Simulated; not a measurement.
# Cs2LiInCl6: one candidate structure, part 2 of 2

Aim: relax Cs2LiInCl6 from this start, structure listed in a database for this formula (Fm-3m, No. 225), and see where it ends.

DFT PBE, scalar-relativistic, plane waves, PAW. The steps go on from the part before.

## Step 4: Changing settings: mp_grid.shift [0.5, 0.5, 0.5]

The input, input.yaml:

```yaml
crystal:
  lattice:
    - [0.0, 5.246774, 5.246774]
    - [5.246774, 0.0, 5.246774]
    - [5.246774, 5.246774, 0.0]
  atoms:
    - { symbol: Cs, position: [0.75, 0.75, 0.75] }
    - { symbol: Cs, position: [0.25, 0.25, 0.25] }
    - { symbol: Li, position: [0.5, 0.5, 0.5] }
    - { symbol: In, position: [0.0, 0.0, 0.0] }
    - { symbol: Cl, position: [0.755606, 0.244394, 0.244394] }
    - { symbol: Cl, position: [0.244394, 0.244394, 0.755606] }
    - { symbol: Cl, position: [0.244394, 0.755606, 0.755606] }
    - { symbol: Cl, position: [0.244394, 0.755606, 0.244394] }
    - { symbol: Cl, position: [0.755606, 0.244394, 0.755606] }
    - { symbol: Cl, position: [0.755606, 0.755606, 0.244394] }
basis:
  ecutwfc: 420
kpoints:
  mp_grid: { grid: [4, 4, 4], shift: [0.5, 0.5, 0.5] }
hamiltonian:
  xc: pbe
scf:
  occupations: { method: gaussian, width: 0.02 }
output:
  forces: true
  eigenvalues: true
  stress: true
```

The run is started by

```console
dft run input.yaml --threads 1 --pin off --max-ram 2560MiB --backend cpu --events-out ev --progress --plain --runs-dir out
```

Standard output:

```text
Warning: crystal.symmetry: narrowed to the stabiliser of the k-point mesh — unitary ops 48 → 12; excluded 36 operations that carry a point of the 4×4×4 mesh (shift [0.5, 0.5, 0.5]) off the mesh (the run samples exactly the mesh kpoints.mp_grid names, as under crystal.symmetry.detect: false, and its converged state has the mesh's symmetry, not the crystal's; ε∞, the Born charges and the force constants of a linear response (`dielectric:` by the response, `phonons.method: dfpt`) are averaged over those of the crystal's operations that the state keeps within a tolerance, where `mesh_tensors`, `unaveraged_element` or `gamma_mean_max_change_ev_ang2` stands beside them; a row that `dielectric.field_direction` solves alone is averaged likewise, with nothing beside; a Γ-centred mesh of equal divisions is mapped onto itself by every operation and keeps the whole group, as does a half-shifted one under kpoints.further_shifts: images)
Warning: RAYON_NUM_THREADS=1 ignored (pool sized by the plan → 1); use --threads N
Engine: dft, aarch64-unknown-linux-gnu
Pseudopotentials: kind: paw
Pseudopotential: Cs, paw, valence charge 9, recommended cutoff 420 eV (normal), Cs.paw
Pseudopotential: Li, paw, valence charge 3, recommended cutoff 420 eV (normal), Li.paw
Pseudopotential: In, paw, valence charge 13, recommended cutoff 420 eV (normal), In.paw
Pseudopotential: Cl, paw, valence charge 7, recommended cutoff 420 eV (normal), Cl.paw
Functional definition: PBE
  parameter kappa = 0.804
  parameter beta = 0.06672455060314922
  exchange = pbe_x(kappa = kappa, mu = beta*pi^2/3)
  correlation = pbe_c(beta = beta)
Crystal: 10 atoms, lattice volume = 288.873 Å³
Basis set: ecut = 420 eV, 5673 PW (Γ), exchange–correlation on 100×100×100 points (8 copies of the dense FFT grid, shifted against one another)
Bands: 48, of which v1, the nominal top of the filled ones, is band 38 counted from 1 (37 counted from 0)
Symmetry: 12 space group operations
k-points: 10 of 64
Non-local potential: Cs, projectors of the file, l = 0: 3, l = 1: 2, l = 2: 2, l = 3: 2
Non-local potential: Li, projectors of the file, l = 0: 3, l = 1: 2, l = 2: 1
Non-local potential: In, projectors of the file, l = 0: 2, l = 1: 2, l = 2: 2, l = 3: 2
Non-local potential: Cl, projectors of the file, l = 0: 2, l = 1: 2, l = 2: 2
PAW form: soft (Blöchl's): semilocal exchange-correlation on the pseudo side does not see the compensation charge
PAW one-centre angular grid: Cs, 194 points (default); XC on 64 Gauss nodes
PAW one-centre angular grid: Li, 110 points (default); XC on 64 Gauss nodes
PAW one-centre angular grid: In, 590 points (default); XC on 64 Gauss nodes
PAW one-centre angular grid: Cl, 110 points (default); XC on 64 Gauss nodes
Initial density: superposition of atomic densities (neutral atoms: chi_scale 0, normalization atom), corrected by the library's trained network
Initial wavefunctions: pseudopotential atomic-orbital guess
Functional: x = pbe(κ = 0.804, μ = 0.2195149727645171), c = pbe(β = 0.06672455060314922)
SCF iter   1: F=—  HF=-23637.610861 eV  |F-HF|=—  |Δ(HF+E_count)|=         —  Δρ=3.63e-4  dr2=2.93e-4  ethr=1.77e-3  ⟨swp⟩=10.5  Hψ=2617  notcnv=0  defer=5
preconditioner: auto → Resta (q_TF=auto, 2.184 Å⁻¹)  ε∞=2.9  [insulator: Δε(μ)=2.887 eV  Ē_g=13.520 eV  σ=0.020 eV  W_gap=1.00  n_scr=58 (ndim 8)  ℏωp=18.8 eV  f_vac=0.023  D(μ)=0.00/eV (n_scr^D=0)  ε∞_Penn≈2.9]
SCF iter   2: F=—  HF=-23637.610046 eV  |F-HF|=—  |Δ(HF+E_count)|=   8.15e-4  Δρ=1.98e-4  dr2=8.69e-5  ethr=3.86e-7  ⟨swp⟩=3.0  Hψ=1394  notcnv=0  defer=31
SCF iter   3: F=—  HF=-23637.610007 eV  |F-HF|=—  |Δ(HF+E_count)|=   3.92e-5  Δρ=6.08e-5  dr2=1.09e-5  ethr=1.14e-7  ⟨swp⟩=2.0  Hψ=798  notcnv=0  defer=12
automatic band count: iteration 3 solves 46 bands in place of 48: the levels show a gap, and the empty bands left out lie too high to hold charge; the band table lists the bands solved (type scf.n_extra_bands for more)
SCF iter   4: F=—  HF=-23637.610015 eV  |F-HF|=—  |Δ(HF+E_count)|=   8.46e-6  Δρ=2.17e-5  dr2=1.54e-6  ethr=1.43e-8  ⟨swp⟩=2.4  Hψ=744  notcnv=0  defer=12
iter 5 did not close the SCF: its close was put off for the readings that it lacked (scf_convergence_deferred on its scf_iter line)
SCF iter   5: F=-23637.610016 eV  HF=-23637.610016 eV  |F-HF|=4.91e-9  |Δ(HF+E_count)|=   1.29e-6  Δρ=3.82e-6  dr2=7.53e-8  ethr=2.03e-9  ⟨swp⟩=2.1  Hψ=783  notcnv=0  defer=12
SCF iter   6: F=-23637.610016 eV  HF=-23637.610016 eV  |F-HF|=6.92e-9  |Δ(HF+E_count)|=   2.82e-8  Δρ=1.65e-6  dr2=1.49e-8  ethr=9.91e-11  ⟨swp⟩=9.6  Hψ=2143  notcnv=0
SCF 1 converged in 6 iterations: F = -23637.610016 eV  dr2 = 1.49e-8
SCF converged after 6 iterations
Free energy (F): -23637.610016 eV
Harris-Foulkes:  -23637.610016 eV  (|F-HF|=6.92e-9)
Internal energy: -23637.610016 eV  (E = F + TS)
E sigma→0 (E₀):  -23637.610016 eV
Fermi energy:    3.688139 eV
--- Per-component energies (eV) ---
  E_band       = -385.615755
  E_kinetic    = 1516.947554
  E_local      = -3786.115432  (includes V_loc(G=0)·N_el)
  E_nonlocal   = 567.868288
  E_hartree    = 1380.001972
  E_xc         = -1217.205037
  E_vxc        = -1098.117322  (∫ρ·V_xc dr)
  E_paw        = -18270.027725  (= ΣΔE_a)
  E_vpaw       = -346.199582  (= ΣTr[D̂ρ^β])
  E_aug_tail   = 0.000575  (compensation charges beyond the density's cutoff)
  E_ewald      = -3829.080211
  E_smearing   = -0.000000  (= −TS)
  E_closure    = -0.000000  (closes the sum)
  Σ components = -23637.610016   (vs F -23637.610016, Δ=0.00e0)
--- Forces (eV/Å), atoms counted from 1 ---
  atom   1  Cs     0.00000137     0.00000137     0.00000137
  atom   2  Cs    -0.00000137    -0.00000137    -0.00000137
  atom   3  Li     0.00000000     0.00000000     0.00000000
  atom   4  In    -0.00000000    -0.00000000    -0.00000000
  atom   5  Cl     0.00042947     0.00001426     0.00001426
  atom   6  Cl     0.00001426     0.00001426     0.00042947
  atom   7  Cl    -0.00042947    -0.00001426    -0.00001426
  atom   8  Cl     0.00001426     0.00042947     0.00001426
  atom   9  Cl    -0.00001426    -0.00042947    -0.00001426
  atom  10  Cl    -0.00001426    -0.00001426    -0.00042947
  max |Σ_I F_I| component: 1.75e-18 eV/Å
--- Stress (GPa, compression-positive) ---
       -0.007813      -0.000115      -0.000115
       -0.000115      -0.007813      -0.000115
       -0.000115      -0.000115      -0.007813
  P = ⅓ Tr σ = -0.0078 GPa (-0.078 kbar)
--- Band table (eV; the first three rows and the last of 10) ---
  k-point 0: bands = ["-42.2250", "-16.4566", "-16.4395", "-11.3338", "-11.3338", "-11.0232", "-10.5806", "-10.5805", "-10.5805", "-10.5715", "-10.5464", "-10.5464", "-9.6404", "-9.6404", "-3.4625", "-3.4625", "-3.4472", "-3.3435", "-3.3435", "-3.3292", "-2.4556", "-0.2771", "-0.1776", "-0.1776", "0.9992", "1.0459", "1.0459", "1.6347", "1.6347", "1.6738", "1.6738", "1.6923", "1.8439", "1.9678", "1.9678", "2.2222", "2.2222", "2.2420", "5.1342", "8.4099", "8.5541", "8.5541", "8.6040", "8.8997", "8.8997", "9.9262"]
  k-point 1: bands = ["-42.2250", "-16.4526", "-16.4422", "-11.3480", "-11.3429", "-10.9777", "-10.6217", "-10.5804", "-10.5804", "-10.5802", "-10.5449", "-10.5019", "-9.6804", "-9.6617", "-3.4136", "-3.4077", "-3.3455", "-3.3445", "-3.3200", "-3.2784", "-2.2900", "-0.4216", "-0.1136", "0.1046", "0.8661", "1.0790", "1.0905", "1.2547", "1.3543", "1.4995", "1.5387", "1.5469", "1.7498", "1.8660", "1.9606", "2.0686", "2.0843", "2.1441", "5.5857", "8.6093", "9.0661", "9.2292", "9.3476", "9.3802", "9.4366", "10.2452"]
  k-point 2: bands = ["-42.2250", "-16.4482", "-16.4458", "-11.3565", "-11.3476", "-10.9411", "-10.6716", "-10.5804", "-10.5804", "-10.5802", "-10.5054", "-10.5032", "-9.6995", "-9.6793", "-3.3710", "-3.3573", "-3.3478", "-3.3437", "-3.2686", "-3.2537", "-2.1770", "-0.5495", "0.1402", "0.1822", "0.8375", "0.9689", "1.0826", "1.0878", "1.2594", "1.2737", "1.3733", "1.4236", "1.8565", "1.8694", "1.8898", "1.9971", "2.0057", "2.0915", "5.8502", "8.6272", "9.7110", "9.7992", "9.8318", "9.8641", "9.9023", "10.0795"]
  k-point 9: bands = ["-42.2250", "-16.4473", "-16.4463", "-11.3637", "-11.3474", "-10.9285", "-10.6341", "-10.5803", "-10.5803", "-10.5802", "-10.5463", "-10.5069", "-9.7085", "-9.6788", "-3.3533", "-3.3434", "-3.3337", "-3.3083", "-3.2723", "-3.2642", "-2.1243", "-0.4289", "-0.0235", "0.1544", "0.8248", "0.8757", "1.0734", "1.1100", "1.1917", "1.4090", "1.4583", "1.5098", "1.6805", "1.7937", "1.8539", "1.8653", "1.9579", "2.0984", "6.0063", "8.9533", "9.6849", "9.9267", "10.0750", "10.1499", "10.2434", "10.2806"]
```

Wall time 10 s (1 thread of Arm Neoverse V1, shared host); peak memory 0.54 GiB.

| run | ending | energy change | pressure (GPa) | gap (eV) | force (eV/Å) | cycles | time |
| --- | --- | --- | --- | --- | --- | --- | --- |
| step 3 | converged | 0 | 0.0 | 2.75 | 0.00 | - | 18 s |
| variant | converged | 0.0 meV/atom | 0.0 | 2.89 | 0.00 | 6 | 10 s |

Changing the k-point mesh moves the energy by 0.0 meV/atom, and the gap on the mesh goes from 2.75 to 2.89 eV. The energy is not variational in the mesh, so the sign tells nothing. A gap read on a mesh depends on which points the mesh holds, and a coarse mesh shifts the density too.

## Step 5: Results

This closing draws on all 2 parts.

Formation energies count from the elements, computed with the same settings in runs not shown here.

```
                          quantity                                                                         value
               cell (conventional)  a = 10.494 Å, b = 10.494 Å, c = 10.494 Å, α = 90.00°, β = 90.00°, γ = 90.00°
                       space group                                                               Fm-3m (No. 225)
                            volume                                                                 28.89 Å³/atom
                   gap on the mesh                                                                       2.75 eV
formation energy from the elements                                                                -1.689 eV/atom
```

The space group stayed Fm-3m, and from the first guess the volume stayed at 28.89 Å³/atom. With -1.69 eV/atom it lies under the elements, which doesn't yet make it stable against other compounds of them.

These are semilocal Kohn-Sham gaps, which aren't the measured quantity. Such gaps usually fall short of the measured ones. Spin-orbit coupling is left out, though the cell holds In; it can move the gap.
